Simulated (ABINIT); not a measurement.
Crystal: HgS.

```
Hg S
1.0
     0.00000    2.79076    2.79076
     2.79076    0.00000    2.79076
     2.79076    2.79076    0.00000
Hg S
1 1
Direct
  0.00000 0.00000 0.00000
  0.50000 0.50000 0.50000
```

Measurements of this composition are mostly on another form, of space group No. 152.

Base run:

- Program: ABINIT 10.8.3 (patched build)
- Functional: r2SCAN
- Potentials or basis: JTH PAW LDA v2.0
- Cutoff: 653 eV
- k mesh: 8 × 8 × 8
- Occupations: fermi-dirac, width 0.05 eV
- Spin: no spin polarisation

Its results: band gap on the k mesh none (metal or under the smearing width); pressure -2.5 GPa.

Task: The run is repeated on the same cell with these changes: functional from r2SCAN to LDA; cutoff from 653 eV to 544 eV; fine-grid cutoff from 1251.72 eV to 1088.46 eV. What comes out?

Result: Band gap on the k mesh none (metal or under the smearing width); pressure -7.1 GPa.

Caveats: spin-orbit coupling is left out, which moves the levels of the heavy elements; the PAW data sets were made with another functional, which shifts forces and pressure a little (some runs).

Wall time of the runs with 2 atoms in the input: LDA band structure, 80 s; r2SCAN band structure, 7.9 min. They ran on one thread of Arm Neoverse V1. Launch command: `abinit run.abi > log 2>&1`. The times give a sense of scale, and aren't a controlled comparison. The hosts were shared, so the times are rough.
